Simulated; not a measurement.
# CuCl: response to strain

CuCl is deformed so: equal xx and yy strain of -1 %. What stress and forces result, by LAPW, PAW and all-electron datasets made for the crystal?

Method: DFT LDA, scalar-relativistic.

## (1) The system as given

The structure is cubic, space group F-43m (No. 216). Conventional cell: a = 5.420 Å, b = 5.420 Å, c = 5.420 Å, α = 90.00°, β = 90.00°, γ = 90.00°. Cu (site symmetry -43m) is surrounded by 4 Cl at 2.35 Å. Cl (site symmetry -43m) is surrounded by 4 Cu at 2.35 Å.

Coordinates:

```xyz
2
Lattice="0.0000 2.7101 2.7101 2.7101 0.0000 2.7101 2.7101 2.7101 0.0000" Properties=species:S:1:pos:R:3 pbc="T T T"
Cu    0.0000    0.0000    0.0000
Cl    4.0652    4.0652    4.0652
```

Atoms are numbered in the order of the input: Cu1, Cl2.

## (2) The deformed structure

Space group F-43m before, I-4m2 after.

## (3) Full-potential LAPW

input.yaml reads:

```yaml
crystal:
  lattice:
    - [0.0, 2.682999, 2.7101]
    - [2.682999, 0.0, 2.7101]
    - [2.682999, 2.682999, 0.0]
  atoms:
    - { symbol: Cu, position: [0.0, 0.0, 0.0] }
    - { symbol: Cl, position: [0.75, 0.75, 0.75] }
kpoints:
  mp_grid: { grid: [11, 11, 11] }
  band_path:
    path:
      - [0.0, 0.0, 0.0]
      - [0.5, 0.0, 0.5]
      - [0.75, 0.25, 0.5]
      - [0.5, 0.5, 0.5]
      - [0.0, 0.0, 0.0]
      - [0.5, 0.5, 0.0]
      - [0.6274875, 0.6274875, 0.254975]
      - [0.3725125, 0.3725125, 0.745025]
      - [0.0, 0.0, 0.0]
    npoints: 5
scf:
  occupations: { method: fermi_dirac, width: 0.03 }
hamiltonian:
  xc: lda
  pseudopotentials: { kind: all_electron, lapw: { basis_error: 0.00025 } }
output:
  forces: true
  stress: true
  eigenvalues: true
```

Command:

```sh
dft run input.yaml --threads 1 --pin off --max-ram 3072MiB --backend cpu --events-out ev --progress --plain --runs-dir out
```

## (4) Frozen-core PAW

input.yaml reads:

```yaml
crystal:
  lattice:
    - [0.0, 2.682999, 2.7101]
    - [2.682999, 0.0, 2.7101]
    - [2.682999, 2.682999, 0.0]
  atoms:
    - { symbol: Cu, position: [0.0, 0.0, 0.0] }
    - { symbol: Cl, position: [0.75, 0.75, 0.75] }
kpoints:
  mp_grid: { grid: [11, 11, 11] }
scf:
  occupations: { method: fermi_dirac, width: 0.03 }
hamiltonian:
  xc: lda
  pseudopotentials: { kind: paw }
output:
  forces: true
  stress: true
  eigenvalues: true
  efg: { contact_densities: true }
```

## (5) Datasets made for this crystal

Edit input.yaml of step 4 so:

```diff
@@ -14,3 +14,3 @@
   xc: lda
-  pseudopotentials: { kind: paw }
+  pseudopotentials: { kind: all_electron, datasets: crystal }
 output:
```

(Steps that only read results are left out.)

Q: Predict the outcome of this session. Wanted: pressure; largest shear or deviatoric stress.

As calculated:

| quantity | value |
| --- | --- |
| pressure | LAPW -5.75, PAW -5.77, crystal datasets -5.75 GPa |
| largest shear or deviatoric stress (LAPW) | 0.13 GPa |

In words: The largest part of the stress beyond the pressure is 0.13 GPa in size, in the zz component; the atoms are carried along and not relaxed. No run of the undeformed cell stands beside it, so the pressure holds what the given cell had before the change. PAW: stress within 0.02 GPa of LAPW. Crystal datasets: stress within 0.01 GPa of LAPW.

Timing: 3 timed runs behind this (inputs of 2 atoms) took 8.1 to 52 s of wall time each, on one thread of Arm Neoverse V2. The hosts were shared, and the program was a development build.
